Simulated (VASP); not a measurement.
Write the native input for VASP 6.6.1 that does the following.

- Task: single point
- Functional: PBEsol
- Potentials or basis: VASP PAW PBE potentials, release 64 (Cu, Sb)
- Cutoff: 520 eV
- k mesh: 9 × 9 × 9
- Occupations: fermi-dirac, width 0.03 eV
- Spin: no spin polarisation
- Dipole correction: no
- Further INCAR settings: ALGO = Normal; EDIFF = 1e-06; NBANDS = 27

The structure of Cu3Sb lies in POSCAR:

```
Cu3Sb
1.0
    0.0000000000      3.1129520000      3.1129520000
    3.1129520000      0.0000000000      3.1129520000
    3.1129520000      3.1129520000      0.0000000000
Cu Sb
3 1
Direct
    0.5000000000      0.5000000000      0.5000000000
    0.2500000000      0.2500000000      0.2500000000
    0.7500000000      0.7500000000      0.7500000000
    0.0000000000      0.0000000000      0.0000000000
```

The cell comes from a database or a generator and needn't be the stable form of this composition.

The input as run:

INCAR

```
PREC     = Accurate       # precision mode
ENCUT    = 520            # plane-wave cutoff, eV
EDIFF    = 1E-6           # SCF threshold, eV
ISMEAR   = -1             # smearing method
SIGMA    = 0.03           # smearing width, eV
LREAL    = False          # projectors in reciprocal space
LASPH    = True           # aspherical terms in the spheres
NELM     = 100            # most SCF steps
ALGO     = Normal         # electronic algorithm
ISIF     = 2              # what is computed and relaxed
LWAVE    = False          # write WAVECAR
LCHARG   = False          # write CHGCAR
GGA      = PS             # functional
NBANDS   = 27             # bands
```

KPOINTS

```
regular mesh
0
Gamma
  9 9 9
```

Potentials or basis: VASP PAW PBE potentials, release 64 (Cu, Sb).

The run is started by

```sh
$ cat potpaw_PBE.64/Cu/POTCAR potpaw_PBE.64/Sb/POTCAR > POTCAR
$ mpirun -np 1 vasp_std > vasp.out
```

It gave:

* Pressure: -4.3 GPa
* Band gap on the k mesh: none (metal or under the smearing width)

Caveat: the PAW data sets were made with another functional, which shifts forces and pressure a little.

Run time: 34 s on 1 thread of Intel(R) Xeon(R) 6975P-C (Granite Rapids) (shared host), peak memory 0.23 GiB.
